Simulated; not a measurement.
Space group Cmmm (No. 65). a = 3.630 Å, b = 4.224 Å, c = 3.814 Å, α = 90.00°, β = 90.00°, γ = 90.00°
```csv
atom,site,symmetry,x,y,z
Ti,2b,mmm,0.0000,0.5000,0.0000
Si,2d,mmm,0.0000,0.0000,0.5000
```

Equation of state of this TiSi structure (not necessarily the ground state), with shape and atoms relaxed at each volume where symmetry leaves them free. It has no gap at any of these volumes. All numbers below come from DFT PBE, scalar-relativistic, plane waves, PAW.

Settings: cutoff 420 eV, Γ-centred mesh 10×6×10 on the computed 8-atom cell, Gaussian smearing of 0.10 eV; no spin polarisation.

| V (Å³/atom) | E − E(largest V) (meV/atom) | P (GPa) |
| --- | --- | --- |
| 12.863 | 55.35 | 21.26 |
| 13.302 | 6.49 | 14.65 |
| 13.740 | -25.42 | 8.89 |
| 14.179 | -42.86 | 4.13 |
| 14.617 | -48.38 | 0.00 |
| 15.056 | -43.38 | -3.51 |
| 15.494 | -29.57 | -6.48 |
| 16.079 | 0.00 | -9.45 |

Q: Fit a third-order Birch–Murnaghan equation to E(V).

A: V0 = 14.61 Å³/atom, B0 = 126 GPa, B0' = 4.5.

Timing: 8 of the runs behind this (inputs of 8 atoms) took 23 s to 8.4 min of wall time each (median 27 s), on 1 to 2 threads of AMD EPYC 9R45 (Zen 5) or Intel Xeon Platinum 8259CL (Skylake/Cascade Lake). The hosts were shared, so the times are rough. The program was a development build.
